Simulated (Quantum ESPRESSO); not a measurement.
HfS2 under changes of volume

One of the cells (23.157 Å³/atom); the others are scaled copies at fixed shape and fractional positions:

```
Hf S
1.0
     3.63966    0.00000    0.00000
    -1.81983    3.15204    0.00000
     0.00000    0.00000    6.05556
Hf S
1 2
Direct
  0.00000 0.00000 0.00000
  0.33333 0.66667 0.23605
  0.66667 0.33333 0.76395
```

The cell is a database's computed one.

```yaml
Program: Quantum ESPRESSO 7.5
Functional: LDA
Potentials_or_basis: PseudoDojo 0.4.1 SR LDA standard
Cutoff: 789 eV
Density_cutoff: 3157 eV
k_mesh: 8 × 8 × 5
Occupations: fermi-dirac, width 0.05 eV
Spin: no spin polarisation
```

```csv
volume (Å³/atom),energy over the lowest point (meV/atom),pressure (GPa),gap on the mesh (eV),largest force (eV/Å)
21.768,0.90,1.4,1.00,0.486
22.231,0.00,-0.8,1.03,0.203
22.694,5.21,-2.8,1.05,0.059
23.157,15.93,-4.6,1.07,0.303
23.620,31.59,-6.2,1.09,0.529
24.084,?,?,?,?
24.547,75.80,-9.0,1.12,0.933
```

Q: What does the run at 24.084 Å³/atom give?

A: Energy over the lowest point 51.70 meV/atom; pressure -7.7 GPa; gap on the mesh 1.11 eV; largest force 0.738 eV/Å.

Worked out: A Birch-Murnaghan fit of order 3 (a polynomial in V^(-2/3)) to the other rows has its minimum at 22.06 Å³/atom with B0 = V·E''(V) = 105 GPa and B' = 4.2 at fixed shape and positions, which overstates the stiffness. It gives 51.72 meV/atom at 24.084 Å³/atom, against the run's 51.70, and -dE/dV = -7.7 GPa, against -7.7. A straight line through the other rows of the gap, of slope 0.987 eV per unit of ln V, gives 1.11 eV, against the run's 1.11.

Energies are extrapolated to zero smearing.

Caveats: spin-orbit coupling is left out, which moves the levels of the heavy elements; an odd mesh through Γ misses points on the zone boundary, where band edges often lie.

Timing: 7 timed runs behind this (LDA single point; inputs of 3 atoms) took 48 to 50 s of wall time each (median 49 s), on one thread of Arm Neoverse V1. Launch command: `OMP_NUM_THREADS=1 pw.x -in pw.in > pw.out`. The hosts were shared with other jobs, which can slow a run.
